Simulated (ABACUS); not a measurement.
The system is InP.

```
CELL_PARAMETERS angstrom
0.00000 2.93050 2.93050
2.93050 0.00000 2.93050
2.93050 2.93050 0.00000
ATOMIC_POSITIONS crystal
In 0.00000 0.00000 0.00000
P 0.75000 0.75000 0.75000
```

Base run:

| Quantity | Value |
| --- | --- |
| Program | ABACUS 3.10.1 |
| Functional | TASK |
| Potentials or basis | SG15 ONCV 1.2 PBE |
| Cutoff | 1116 eV |
| Density cutoff | 4463 eV |
| Basis | plane waves |
| k mesh | 5 × 5 × 5 |
| Occupations | fermi-dirac, width 0.05 eV |
| Spin | no spin polarisation |

Its results: band gap on the k mesh 0.10 eV, direct; pressure 158.3 GPa.

Problem. The run is repeated on the same cell with these changes: functional from TASK to TM. What comes out?

Solution. Band gap on the k mesh 0.82 eV, direct; pressure 0.8 GPa.

Caveats: the potentials were made for another functional, which shifts forces and pressure; spin-orbit coupling is left out, which moves the levels of the heavy elements; the pressure on the cell as given is tens of GPa (some runs).

Wall time of the runs with 2 atoms in the input: TASK band structure, 15 s on 4 MPI ranks of AMD EPYC 9R14 (Zen 4); TM band structure, 25 s on 4 MPI ranks of Intel Xeon Platinum 8259CL (Skylake/Cascade Lake). This isn't a like-for-like benchmark. The hosts were shared, so the times are rough.
